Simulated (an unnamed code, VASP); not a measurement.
**One calculation of CuO, two programs**

INCAR

```
SYSTEM = CuO
  ALGO = Normal
  EDIFF = 1E-7
  ENCUT = 520
  GGA = PE
  ISIF = 2
  ISMEAR = -1
  LASPH = .True.
  LCHARG = .False.
  LREAL = .False.
  LWAVE = .False.
  NBANDS = 25
  NELM = 80
  PREC = Accurate
  SIGMA = 0.05
```

KPOINTS

```
k-points
0
Gamma
  10 10 5
  0 0 0
```

File POSCAR:

```
CuO
1.0
    0.1933224861     -2.2148930761     -2.0832159224
   -2.0593359987      0.1083799591     -1.9982733954
    2.4299416557      2.3306711520     -4.4755324069
Cu O
2 2
Direct
    0.4562322400      0.5306856300      0.4854117400
    0.9742842800      0.9858673900      0.0243612000
    0.8016626700      0.7447211200      0.7392802400
    0.2678208100      0.2387258700      0.2509468100
```

File input.yaml:

```yaml
crystal:
  lattice:
    - [0.1933224861, -2.2148930761, -2.0832159224]
    - [-2.0593359987, 0.1083799591, -1.9982733954]
    - [2.4299416557, 2.330671152, -4.4755324069]
  atoms:
    - { symbol: Cu, position: [0.45623224, 0.53068563, 0.48541174] }
    - { symbol: Cu, position: [0.97428428, 0.98586739, 0.0243612] }
    - { symbol: O, position: [0.80166267, 0.74472112, 0.73928024] }
    - { symbol: O, position: [0.26782081, 0.23872587, 0.25094681] }
hamiltonian:
  xc: pbe
  pseudopotentials: { kind: paw, source: jth }
kpoints:
  mp_grid: { grid: [10, 10, 5] }
scf:
  occupations: { method: fermi_dirac, width: 0.05 }
output:
  forces: true
  stress: true
  eigenvalues: true
  write_density: true
  write_potential: true
  elf: true
  volumetric_format: npy
```

Change from the starting cell: all atoms moved at random, sigma 0.1 Å a component, cell strained at random, sigma 0.1; volume scaled by 1.06.

Alike in both runs: task single point; functional PBE; k mesh 10 × 10 × 5; occupations fermi-dirac, width 0.05 eV; no spin polarisation.

```csv
,VASP,unnamed code
version,VASP 6.6.1,unnamed code
potentials or method,"VASP PAW PBE potentials, release 64 (Cu, O)",JTH PAW
plane-wave cutoff (eV),520,1380
valence electrons in the cell,34,50
```

VASP gave:

```
gap on the k mesh at the Fermi level (eV)       : none
pressure (GPa)                                  : -11.0
largest component of the traceless stress (GPa) : 7.47
rms of the force components (eV/Å)              : 0.571
```

What did the unnamed code give for the same quantities?

gap on the k mesh at the Fermi level (eV): none; pressure (GPa): -11.1; largest component of the traceless stress (GPa): 7.44; rms of the force components (eV/Å): 0.564.

Atom by atom the forces differ by 0.012 eV/Å (rms over components). A gap of «none» marks a metal or a gap that the smearing closes. The two sets of potentials don't hold the same shells in valence.

Caveats: the run has no spin polarisation; semilocal functionals often make such compounds metallic where correlation or magnetic order opens a gap, which also shifts bond lengths; forces of over 1 eV/Å show positions far from the minimum, so gaps and moduli don't describe the material at rest.

Time and hardware:

|  | VASP | unnamed code |
| --- | --- | --- |
| wall time | not given | 73 s |
| run on | 1 core | 2 threads |
| processor | Intel Xeon 6975P-C (Granite Rapids) | Arm Neoverse V2 |
| launch command | `mpirun -np 1 vasp_std > vasp.out` | `dft run input.yaml --threads 2 --pin off --max-ram 5632MiB --backend cpu --events-out ev --progress --plain --runs-dir out` |

Each run was timed once on a shared host, so it is rough. A run may also have computed things that aren't shown. The unnamed code was a development build. These times show the scale of the cost.
